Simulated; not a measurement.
## TaMo: strain energy, fitted

TaMo, Cmmm, a = 3.236 Å, b = 4.659 Å, c = 4.482 Å. The structure is a Materials Project entry; whether it is the stable form wasn't checked. The program: PBE, PAW, 420 eV, Γ-centred 14×10×10 mesh on 4 atoms, Gaussian smearing 0.10 eV; no spin polarisation. Series: strain along c alone, the other axes held, atoms fixed by symmetry; x is the strain in per cent. y is the free energy over the unstrained cell, V0 = 16.893 Å³/atom.

| x (%) | y (meV/atom) |
| --- | --- |
| -3.0 | ? |
| -2.0 | 7.70 |
| -1.0 | 1.83 |
| 0.0 | 0.00 |
| 1.0 | 1.92 |
| 2.0 | 7.29 |
| 3.0 | 15.83 |

Question: Fit y = c2 x² + c3 x³ to the other rows, turn c2 into a modulus, and predict the missing energy.

Answer: Least squares on the rows shown. y = 1.8629 x² − 0.033130 x³. In eV per unit strain² c2 is 18.63; this is C33 with relaxed ions (E = ½ C33 V0 ε²): 2 × 18.63 × 160.2 / (16.893) = 353 GPa. The unstrained cell keeps some stress along the strain, worth a slope of 0.09 meV/atom per %, which the form leaves out. At x = -3.0 the fit asked for gives 17.66 meV/atom. The run gave 17.86 meV/atom, so the fit is 0.20 meV/atom too low, 1.1 % of the span of the series, against an rms of 0.07 meV/atom on the fitted rows. The row lies outside the fitted range. With a term in x⁴ added, a fit to the same known rows predicts 17.19 meV/atom, further off still.

Spin–orbit coupling is left out, which can shift energies with elements as heavy as these.

Run times: 6 of the runs behind this (PBE single point; inputs of 4 atoms) needed 14 to 17 s of wall time each (median 15 s), on one thread (processor not recorded). The program was a development build.
